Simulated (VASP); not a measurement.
# Eu2O3 (P-3m1) in VASP: reference runs

Reference runs on Eu2O3: the cell as given and a disturbed copy.

Everything below comes from runs of VASP 6.6.1. Logs are shortened: lines on timing, memory, paths and dates and some standing lists are left out, and cuts for length are marked.

## Step 1: The crystal as given

The structure is trigonal, space group P-3m1 (No. 164). Conventional cell: a = 3.788 Å, b = 3.788 Å, c = 5.821 Å, α = 90.00°, β = 90.00°, γ = 120.00°. Eu (site symmetry 3m) is surrounded by 7 O at 2.27 to 2.60 Å. Around O (site symmetry 3m) lie 4 Eu at 2.27 to 2.38 Å. Around O (site symmetry -3m) lie 6 Eu at 2.60 Å and 6 O at 2.98 Å.

Measurements of this composition are mostly on another form, of space group No. 206.

## Step 2: Single point, PBE, collinear spin, ferromagnetic start

Contents of INCAR:

```
SYSTEM = Eu2O3
PREC     = Accurate       ! precision mode
ENCUT    = 520            ! plane-wave cutoff, eV
EDIFF    = 1E-7           ! SCF threshold, eV
ISMEAR   = -1             ! smearing method
SIGMA    = 0.05           ! smearing width, eV
LREAL    = .False.        ! projectors in reciprocal space
LASPH    = .True.         ! aspherical terms in the spheres
NELM     = 150            ! most SCF steps
ALGO     = Normal         ! electronic algorithm
ISIF     = 2              ! what is computed and relaxed
LWAVE    = .False.        ! write WAVECAR
LCHARG   = .False.        ! write CHGCAR
ISPIN    = 2              ! spin polarisation
MAGMOM   = 7 7 0 0 0      ! initial moments
LORBIT   = 11             ! projections on sites
LMAXMIX  = 6              ! l up to which the mixer works
GGA      = PE             ! functional
NBANDS   = 38             ! bands
```

Contents of KPOINTS:

```
regular mesh
0
Gamma
  8 8 5
  0 0 0
```

Contents of POSCAR:

```
Eu2O3
1.0
    3.7882997899      0.0000000000      0.0000000000
   -1.8941498949      3.2807638552      0.0000000000
    0.0000000000      0.0000000000      5.8208371100
Eu O
2 3
Direct
    0.3333333333      0.6666666667      0.2424440900
    0.6666666667      0.3333333333      0.7575559100
    0.3333333333      0.6666666667      0.6511035700
    0.6666666667      0.3333333333      0.3488964300
    0.0000000000      0.0000000000      0.0000000000
```

Potentials or basis: VASP PAW PBE potentials, release 64 (Eu, O).

Launch:

```bash
cat potpaw_PBE.64/Eu/POTCAR potpaw_PBE.64/O/POTCAR > POTCAR
mpirun -np 1 vasp_std > vasp.out
```

OUTCAR:

```text
SYSTEM = Eu2O3
   PREC = Accurate
   ENCUT = 520
   EDIFF = 1E-7
   ISMEAR = -1
   LREAL = .False.
   LASPH = .True.
   NELM = 150
   ISIF = 2
   ISPIN = 2
   LORBIT = 11
   GGA = PE

 ion  position               nearest neighbor table
   1  0.333  0.667  0.242-   4 2.27   4 2.27   4 2.27   3 2.38   5 2.60   5 2.60   5 2.60
   2  0.667  0.333  0.758-   3 2.27   3 2.27   3 2.27   4 2.38   5 2.60   5 2.60   5 2.60
   3  0.333  0.667  0.651-   2 2.27   2 2.27   2 2.27   1 2.38
   4  0.667  0.333  0.349-   1 2.27   1 2.27   1 2.27   2 2.38
   5  0.000  0.000  0.000-   1 2.60   2 2.60   1 2.60   2 2.60   2 2.60   1 2.60

  LATTYP: Found a hexagonal cell.
 ALAT       =     3.7882997899
 C/A-ratio  =     1.5365302201

  Lattice vectors:

 A1 = (   3.7882997899,   0.0000000000,   0.0000000000)
 A2 = (  -1.8941498949,   3.2807638552,   0.0000000000)
 A3 = (   0.0000000000,   0.0000000000,   5.8208371100)

Analysis of symmetry for initial positions (statically):
=====================================================================
 Subroutine PRICEL returns:
 Original cell was already a primitive cell.

 Routine SETGRP: Setting up the symmetry group for a
 hexagonal supercell.

 Subroutine GETGRP returns: Found 12 space group operations
 (whereof 12 operations were pure point group operations)
 out of a pool of 24 trial point group operations.

The static configuration has the point symmetry D_3d.

Analysis of symmetry for dynamics (positions and initial velocities):
=====================================================================
 Subroutine PRICEL returns:
 Original cell was already a primitive cell.

 Routine SETGRP: Setting up the symmetry group for a
 hexagonal supercell.

 Subroutine GETGRP returns: Found 12 space group operations
 (whereof 12 operations were pure point group operations)
 out of a pool of 24 trial point group operations.

The dynamic configuration has the point symmetry D_3d.

Analysis of structural, dynamic, and magnetic symmetry:
=====================================================================
 Subroutine PRICEL returns:
 Original cell was already a primitive cell.

 Routine SETGRP: Setting up the symmetry group for a
 hexagonal supercell.

 Subroutine GETGRP returns: Found 12 space group operations
 (whereof 12 operations were pure point group operations)
 out of a pool of 24 trial point group operations.

The overall configuration has the point symmetry D_3d.

 Subroutine INISYM returns: Found 12 space group operations
[... 135 lines left out ...]
  energy-cutoff  :      520.00
  volume of cell :       72.34
 maximum number of plane-waves:      1965
   NGX = 15   NGY = 15   NGZ = 21

 number of electron      52.0000007 magnetization      11.9999706

 Free energy of the ion-electron system (eV)
  ---------------------------------------------------
  ext. energy  EPLUGINS =         0.00000000
  ---------------------------------------------------
  free energy    TOTEN  =       -52.16870759 eV

  energy without entropy =      -52.10196771  energy(sigma->0) =      -52.13533765

 E-fermi :   2.7878     XC(G=0): -11.1138

 val. band max:        2.7755209832   @ k =   0.1250   0.1250   0.2000
 cond. band min:       2.7881931754   @ k =   0.1250   0.0000   0.0000
 fundamental gap:      0.0126721922
 Fermi energy:         2.7878114032

 spin component 1

 k-point     1 :       0.0000    0.0000    0.0000
  band No.  band energies     occupation
      1     -37.7270      1.00000
      2     -37.6345      1.00000
      3     -17.4323      1.00000
      4     -16.1034      1.00000
      5     -16.1034      1.00000
      6     -15.9607      1.00000
[... 973 lines left out ...]
     37       8.2202      0.00000
     38       8.9678      0.00000

 [... further k-points ...]

 spin component 2

 k-point     1 :       0.0000    0.0000    0.0000
  band No.  band energies     occupation
      1     -34.9645      1.00000
      2     -34.8429      1.00000
      3     -16.2771      1.00000
      4     -14.2550      1.00000
      5     -14.1403      1.00000
      6     -14.1403      1.00000
[... 973 lines left out ...]
     37       8.9877      0.00000
     38       9.7396      0.00000

 [... further k-points ...]

------------------------ aborting loop because EDIFF is reached ----------------------------------------

  FORCE on cell =-STRESS in cart. coord.  units (eV):
  Direction    XX          YY          ZZ          XY          YZ          ZX
  --------------------------------------------------------------------------------------
  -------------------------------------------------------------------------------------
  Total        0.5474654      0.5474654      1.0458143      0.0000000     -0.0000000      0.0000000
  in kB       12.1244631     12.1244631     23.1611658      0.0000000     -0.0000000      0.0000000
  external PRESSURE =      15.8033640 kB  Pullay stress =       0.0000000 kB

 VOLUME and BASIS-vectors are now :
 -----------------------------------------------------------------------------
  energy-cutoff  :      520.00
  volume of cell :       72.34
      direct lattice vectors                 reciprocal lattice vectors
     3.788299790  0.000000000  0.000000000     0.263970661  0.152403532  0.000000000
    -1.894149895  3.280763855  0.000000000     0.000000000  0.304807064  0.000000000
     0.000000000  0.000000000  5.820837110     0.000000000  0.000000000  0.171796596

 POSITION                                       TOTAL-FORCE (eV/Angst)
 -----------------------------------------------------------------------------------
     -0.00000      2.18718      1.41123        -0.000000     -0.000000      0.096083
      1.89415      1.09359      4.40961         0.000000      0.000000     -0.096083
     -0.00000      2.18718      3.78997        -0.000000      0.000000     -0.031299
      1.89415      1.09359      2.03087         0.000000     -0.000000      0.031299
      0.00000      0.00000      0.00000         0.000000      0.000000      0.000000
 -----------------------------------------------------------------------------------
    total drift:                                0.000000     -0.000000      0.000000

  FREE ENERGIE OF THE ION-ELECTRON SYSTEM (eV)
  ---------------------------------------------------
  free  energy   TOTEN  =       -52.1687075887 eV

  energy  without entropy=      -52.1019677147  energy(sigma->0) =      -52.13533765

 total charge

# of ion       s       p       d       f       tot
--------------------------------------------------
    1        2.044   5.758   0.548   6.269  14.618
    2        2.044   5.758   0.548   6.269  14.618
    3        1.569   3.463   0.000   0.000   5.032
    4        1.569   3.463   0.000   0.000   5.032
    5        1.560   3.376   0.000   0.000   4.936
--------------------------------------------------
tot          8.784  21.818   1.095  12.538  44.236

 magnetization (x)

# of ion       s       p       d       f       tot
--------------------------------------------------
    1       -0.010  -0.105   0.072   6.092   6.049
    2       -0.010  -0.105   0.072   6.092   6.049
    3       -0.005  -0.134   0.000   0.000  -0.139
    4       -0.005  -0.134   0.000   0.000  -0.139
    5       -0.004  -0.183   0.000   0.000  -0.186
--------------------------------------------------
tot         -0.033  -0.661   0.144  12.184  11.634
```

stdout:

```text
POSCAR found type information on POSCAR EuO
 POSCAR found :  2 types and       5 ions
 scaLAPACK will be used
 LDA part: xc-table for (Slater+PW92), standard interpolation
 POSCAR, INCAR and KPOINTS ok, starting setup
 FFT: planning ... GRIDC
 FFT: planning ... GRID_SOFT
 FFT: planning ... GRID
 WAVECAR not read
 entering main loop
```

It took 7.1 min on 1 thread of Intel Xeon 6975P-C (Granite Rapids), shared host; peak memory 0.35 GiB.

What came out:

| Property | Result |
| --- | --- |
| Free energy | -52.1687 eV |
| Pressure | 1.6 GPa |
| Largest force | 0.096 eV/Å |
| Band gap on the k mesh | none (metal or under the smearing width) |
| Net moment | 12.00 μB per cell |
| Site moments | Eu +6.05; O -0.14, -0.19 μB |
| Valence electrons inside the program's atomic spheres | Eu 14.62; O 5.03, 4.94 |

Forces in eV/Å, atoms in the order of the input:
```
Eu   0.000  0.000  0.096
Eu   0.000  0.000 -0.096
O    0.000  0.000 -0.031
O    0.000  0.000  0.031
O    0.000  0.000  0.000
```

Levels at points of the mesh, in eV from the Fermi level:
Spin up:
```csv
k point,band 29,band 30,band 31,band 32,band 33,band 34,band 35,band 36
"(0.00, 0.00, 0.00)",-0.38,-0.21,-0.02,0.21,0.21,0.28,3.86,4.28
"(0.50, 0.00, 0.00)",-0.35,-0.26,-0.18,-0.03,0.08,0.32,3.76,5.24
```
Spin down:
| k point | band 16 | band 17 | band 18 | band 19 | band 20 | band 21 | band 22 | band 23 | band 24 | band 25 |
| --- | --- | --- | --- | --- | --- | --- | --- | --- | --- | --- |
| (0.00, 0.00, 0.00) | -3.14 | -3.05 | -1.49 | -1.49 | -1.14 | 3.53 | 3.91 | 3.91 | 3.95 | 4.03 |
| (0.50, 0.00, 0.00) | -2.18 | -1.90 | -1.74 | -1.66 | -1.42 | 3.40 | 3.79 | 3.95 | 4.04 | 4.05 |

Caveat: spin-orbit coupling is left out, which moves the levels of the heavy elements; without U or exact exchange the f levels are misplaced, which can close gaps and shift moments and volumes. With open d or f shells a metallic result of PBE can be an artefact of self-interaction; +U or a hybrid may open a gap.

## Step 3: Single point, PBE, collinear spin, ferromagnetic start (atoms moved at random, drawn with an rms of 0.05 Å)

Contents of INCAR:

```
SYSTEM = Eu2O3
PREC = Accurate ; ENCUT = 520
EDIFF = 1E-7 ; ISMEAR = -1
SIGMA = 0.05 ; LREAL = .False.
LASPH = .True. ; NELM = 100
ALGO = Normal ; ISIF = 2
LWAVE = .False. ; LCHARG = .True.
ISPIN = 2 ; MAGMOM = 7 7 0 0 0
LORBIT = 11 ; LMAXMIX = 6
GGA = PE ; LELF = .True.
LVHAR = .True. ; NBANDS = 38
```

Contents of KPOINTS:

```
Automatic mesh
0
Gamma
  8 8 5
  0 0 0
```

Contents of POSCAR:

```
Eu2O3
1.0
    3.7882997899      0.0000000000      0.0000000000
   -1.8941498949      3.2807638552      0.0000000000
    0.0000000000      0.0000000000      5.8208371100
Eu O
2 3
Direct
    0.3270650000      0.6542230000      0.2443720000
    0.6619370000      0.3290070000      0.7591810000
    0.3367210000      0.6784780000      0.6413620000
    0.6629660000      0.3218110000      0.3580640000
   -0.0053670000      0.0155020000      0.0059540000
```

Potentials or basis: VASP PAW PBE potentials, release 64 (Eu, O).

Launch:

```bash
cat potpaw_PBE.64/Eu/POTCAR potpaw_PBE.64/O/POTCAR > POTCAR
mpirun -np 1 vasp_std > vasp.out
```

OUTCAR:

```text
SYSTEM = Eu2O3
   PREC = Accurate
   ENCUT = 520
   EDIFF = 1E-7
   ISMEAR = -1
   LREAL = .False.
   LASPH = .True.
   NELM = 100
   ISIF = 2
   ISPIN = 2
   LORBIT = 11
   GGA = PE

 ion  position               nearest neighbor table
   1  0.327  0.654  0.244-   4 2.28   4 2.29   4 2.29   3 2.31   5 2.51   5 2.59   5 2.67
   2  0.662  0.329  0.759-   3 2.24   3 2.32   3 2.32   4 2.34   5 2.56   5 2.62   5 2.67
   3  0.337  0.678  0.641-   2 2.24   1 2.31   2 2.32   2 2.32
   4  0.663  0.322  0.358-   1 2.28   1 2.29   1 2.29   2 2.34
   5  0.995  0.016  0.006-   1 2.51   2 2.56   1 2.59   2 2.62   1 2.67   2 2.67

  LATTYP: Found a hexagonal cell.
 ALAT       =     3.7882997899
 C/A-ratio  =     1.5365302201

  Lattice vectors:

 A1 = (   3.7882997899,   0.0000000000,   0.0000000000)
 A2 = (  -1.8941498949,   3.2807638552,   0.0000000000)
 A3 = (   0.0000000000,   0.0000000000,   5.8208371100)

Analysis of symmetry for initial positions (statically):
[... 2182 lines left out ...]
  Total        0.0212704      0.6084386      1.6397781      0.0298278      0.1099887     -0.0153757
  in kB        0.4710666     13.4748081     36.3154071      0.6605817      2.4358694     -0.3405188
  external PRESSURE =      16.7537606 kB  Pullay stress =       0.0000000 kB

 VOLUME and BASIS-vectors are now :
 -----------------------------------------------------------------------------
  energy-cutoff  :      520.00
  volume of cell :       72.34
      direct lattice vectors                 reciprocal lattice vectors
     3.788299790  0.000000000  0.000000000     0.263970661  0.152403532  0.000000000
    -1.894149895  3.280763855  0.000000000     0.000000000  0.304807064  0.000000000
     0.000000000  0.000000000  5.820837110     0.000000000  0.000000000  0.171796596

 POSITION                                       TOTAL-FORCE (eV/Angst)
 -----------------------------------------------------------------------------------
     -0.00018      2.14635      1.42245         0.014985      0.151860      0.209918
      1.88443      1.07939      4.41907         0.002926      0.278912     -0.293010
     -0.00954      2.22593      3.73326        -0.016409     -0.448733      0.621333
      1.90196      1.05579      2.08423        -0.145180      0.202422     -0.356562
      3.73860      0.05086      0.03466         0.143678     -0.184461     -0.181679
 -----------------------------------------------------------------------------------
    total drift:                                0.000132      0.000504     -0.000384

  FREE ENERGIE OF THE ION-ELECTRON SYSTEM (eV)
  ---------------------------------------------------
  free  energy   TOTEN  =       -52.1145435646 eV

  energy  without entropy=      -52.0464221627  energy(sigma->0) =      -52.08048286

 total charge

# of ion       s       p       d       f       tot
--------------------------------------------------
    1        2.045   5.757   0.556   6.264  14.622
    2        2.044   5.756   0.542   6.275  14.616
    3        1.569   3.463   0.000   0.000   5.032
    4        1.569   3.461   0.000   0.000   5.031
    5        1.559   3.379   0.000   0.000   4.939
--------------------------------------------------
tot          8.786  21.817   1.098  12.539  44.239

 magnetization (x)

# of ion       s       p       d       f       tot
--------------------------------------------------
    1       -0.010  -0.105   0.072   6.081   6.039
    2       -0.010  -0.105   0.072   6.102   6.059
    3       -0.005  -0.137   0.000   0.000  -0.142
    4       -0.005  -0.144   0.000   0.000  -0.149
    5       -0.004  -0.171   0.000   0.000  -0.175
--------------------------------------------------
tot         -0.033  -0.662   0.144  12.184  11.633
```

stdout:

```text
POSCAR found type information on POSCAR EuO
 POSCAR found :  2 types and       5 ions
 scaLAPACK will be used
 LDA part: xc-table for (Slater+PW92), standard interpolation
 POSCAR, INCAR and KPOINTS ok, starting setup
 FFT: planning ... GRIDC
 FFT: planning ... GRID_SOFT
 FFT: planning ... GRID
 WAVECAR not read
 entering main loop
```

Run time: 31 min. Hardware: 1 thread of Intel Xeon 6975P-C (Granite Rapids), shared host; peak memory 0.74 GiB.

What came out:

```yaml
Free_energy: -52.1145 eV
Pressure: 1.7 GPa
Largest_force: 0.767 eV/Å
Band_gap_on_the_k_mesh: none (metal or under the smearing width)
Net_moment: 12.00 μB per cell
Site_moments: Eu +6.04, +6.06; O -0.14, -0.15, -0.17 μB
Valence_electrons_inside_the_program's_atomic_spheres: Eu 14.62; O 5.03, 4.94
```

Forces on the atoms (eV/Å):
```
Eu   0.015  0.152  0.210
Eu   0.003  0.279 -0.293
O   -0.016 -0.449  0.621
O   -0.145  0.202 -0.357
O    0.144 -0.184 -0.182
```

Caveat: spin-orbit coupling is left out, which moves the levels of the heavy elements; without U or exact exchange the f levels are misplaced, which can close gaps and shift moments and volumes.
